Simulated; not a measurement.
Crystal: NbRu.

```
CELL_PARAMETERS angstrom
3.00000 0.00000 0.00000
0.00000 3.00000 0.00000
0.00000 0.00000 3.38000
ATOMIC_POSITIONS crystal
Ru 0.50000 0.50000 0.50000
Nb 0.00000 0.00000 0.00000
```

```yaml
Program: an electronic-structure code
Task: relaxation of cell and atoms
Functional: BLYP
Dispersion: D3(BJ)
Potentials_or_basis: built-in PAW
Cutoff: "420 eV (not typed: the program's choice for these potentials)"
k_mesh: 9 × 9 × 8
Occupations: fermi-dirac, width 0.05 eV
Spin: no spin polarisation
```

At the start: volume 15.21 Å³/atom.

Where does the relaxation end?

It ends after 4 steps and the volume is 15.49 Å³/atom (+1.8 %); space group P4/mmm (No. 123, to 0.05 Å).

The path:
```csv
step,energy change (eV),largest force (eV/Å),volume (Å³)
1,0.0000,0.0000,30.42
2,-0.0079,0.0000,31.00
3,-0.0079,0.0000,30.97
4,-0.0080,0.0000,30.97
```

Final structure:
```
CELL_PARAMETERS angstrom
3.02517 0.00000 0.00000
0.00000 3.02517 0.00000
0.00000 0.00000 3.38451
ATOMIC_POSITIONS crystal
Ru 0.50000 0.50000 0.50000
Nb 0.00000 0.00000 0.00000
```

Caveat: the plane-wave basis is chosen anew once the cell has moved, so the energies of steps on either side of that aren't comparable; pairwise dispersion overbinds metals, which lowers pressure and volume; the PAW data sets come from PBE, with cores solved anew for the run's functional, which leaves a small shift of forces and pressure.

The BLYP+D3(BJ) cell relaxation behind this (2 atoms in its input) took 13 s on 2 threads of Intel Xeon at 2.5 GHz (Skylake/Cascade Lake), with a peak memory of 0.39 GiB. Command: `dft run input.yaml --threads 2 --pin off --max-ram 5632MiB --backend cpu --events-out ev --progress --plain --runs-dir out`. The host was shared with other jobs. The program was a development build.
